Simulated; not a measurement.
Charge transition levels of the H interstitial in BN, term by term

Computed with an electronic-structure code, DFT PBE, scalar-relativistic, plane waves, PAW. Settings: 420 eV cutoff, 5×5×3 k-mesh, Gaussian smearing of 0.01 eV, collinear spin in charge 0 alone.

Host crystal, relaxed:

```yaml
crystal:
  lattice:
    - [2.51218, 0.00000, 0.00000]
    - [-1.25609, 2.17561, 0.00000]
    - [0.00000, 0.00000, 8.34316]
  atoms:
    - { symbol: B, position: [0.33333, 0.66667, 0.25000] }
    - { symbol: B, position: [0.66667, 0.33333, 0.75000] }
    - { symbol: N, position: [0.33333, 0.66667, 0.75000] }
    - { symbol: N, position: [0.66667, 0.33333, 0.25000] }
```

The H interstitial was set at (0.000, 0.000, 0.000) of the host cell, in a supercell of 16 sites (182 Å³), relaxed at fixed cell in each charge q. In charge +1 some atom moved by up to 0.5 Å, so the relaxed defect can differ in kind from the start: near the site, 6 B at 2.54 Å, 6 N at 2.54 Å became 6 N at 2.15 Å, 6 B at 2.21 Å (charge +1). The host's Kohn–Sham gap is 4.40 eV and its static dielectric constant 4.4 (mean). For each charge: the supercell's free energy over the neutral one with q electrons exchanged at the valence band top, F(q) − F(0) + qE_v; the image-charge term; and the term that aligns the potential far from the defect with the host's.

```csv
q,F(q) − F(0) + qE_v (eV),image charge (eV),alignment (eV)
+1,-0.252,0.421,-0.051
0,0.000,0.000,0.000
-1,2.514,0.421,-0.299
```

**Question.** Add the terms and find the levels between neighbouring charges, ε(q/q′) = [A(q′) − A(q)]/(q − q′), with and without the two corrections.

**Answer.** A(q): 0.118 eV for +1, 0.000 eV for 0, 2.635 eV for -1.
```
 level corrected (eV over E_v) uncorrected (eV)
(+1/0)                    -0.12              0.25
(0/-1)                     2.64              2.51
```

As a check, a point charge in a simple cubic cell of this volume has q²αe²/(2εL) = 0.826 q² eV (e² = 14.40 eV Å, α = 2.837, L = 5.67 Å); the shape of the real cell and the anisotropy of ε can change it somewhat. The term grows as q², so it pushes donor levels down and acceptor levels up.

**Question.** Which of these charges is lowest with the Fermi level at the valence band top, at mid-gap and at the conduction band bottom?

**Answer.** The line A(q) + qE_F that lies lowest gives the charge: 0 at E_F = 0.00 eV, 0 at E_F = 2.20 eV, -1 at E_F = 4.40 eV. (+1/0) falls outside this Kohn–Sham gap, so the change of charge isn't reached within it; the real gap is usually wider and may hold a localised level, while a level that comes from a carrier in the host's bands only marks the band edge and moves with it. Charges beyond those computed could lie lower near the band edges.

**Question.** The neutral defect forms at 2.41 eV with atoms taken from and returned to the elements. What are the formation energies at those three Fermi levels, and what share of sites would hold the defect at 1200 K with E_F at mid-gap, if the host still stood at that temperature?

**Answer.** E_f = E_f(0) + A(q) + qE_F = 2.41, 2.41, 0.65 eV. In the dilute limit the share is exp(−E_f/k_BT) = exp(−2.410/0.1034) = 7.5×10⁻¹¹, leaving out degeneracy and vibrational entropy. This is the H-rich limit; a poorer supply of H, or a competing compound of it, raises E_f. The small cell and the narrow Kohn–Sham gap leave errors of tenths of an eV or more, which change the share by orders of magnitude.

Time and hardware: 7 of the runs behind this (inputs of 2 to 17 atoms) took 0.82 to 30 s of wall time each (median 4.1 s), on 1 to 8 threads of Arm Neoverse V2 or Intel Xeon at 2.7 GHz (where recorded). Among them: PBE single point (16 atoms), 1.2 s on 4 threads; PBE relaxation (3 runs, 17 atoms), 18 to 30 s each on 4 threads. Launch command of the longest: `dft run input.yaml --threads 4 --pin off --max-ram 10240MiB --backend cpu --events-out ev --progress --plain --runs-dir out`. This isn't a like-for-like benchmark. Some machines were shared, and the program was a development build.
